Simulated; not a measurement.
All numbers below come from an electronic-structure code, DFT r2SCAN, scalar-relativistic, plane waves, PAW. All cells share a 500 eV cutoff and Γ-centred k meshes spaced at most 0.3 Å⁻¹ (0.19 for metals, 2π included).

These are static lattice energies at zero pressure. Only the structures computed here compete, so a lower one can exist. For metals, differences of a few meV/atom aren't resolved. Spin–orbit coupling is left out. The magnetic state reached may not be the lowest. Magnetic atoms first started from parallel or listed moments, and other orders weren't tried. The functional can misorder magnetic and non-magnetic phases.

Task: Order these relaxed structures of NiPt by energy, lowest first, with the energy over the lowest of them.
A.

```
Ni Pt
1.0
     1.35072    0.77984    4.23551
    -1.35072    0.77984    4.23551
     0.00000   -1.55967    4.23551
Ni Pt
1 1
Cartesian
  0.0000 0.0000 0.0000
  0.0000 0.0000 6.3533
```

B.

```
Ni Pt
1.0
     2.70909    0.00000    0.00000
     0.00000    2.70909    0.00000
     0.00000    0.00000    3.57445
Ni Pt
1 1
Cartesian
  1.3545 1.3545 1.7872
  0.0000 0.0000 0.0000
```

Result: B (0 meV/atom), A (19 meV/atom).

Cost: 6 of the runs behind this (r2SCAN cell relaxation) needed 16 s to 13 min of wall time each (median 2.7 min), on 1 to 4 threads of various Arm Neoverse and Intel Xeon processors (where recorded). Some hosts were shared, and the program was a development build.
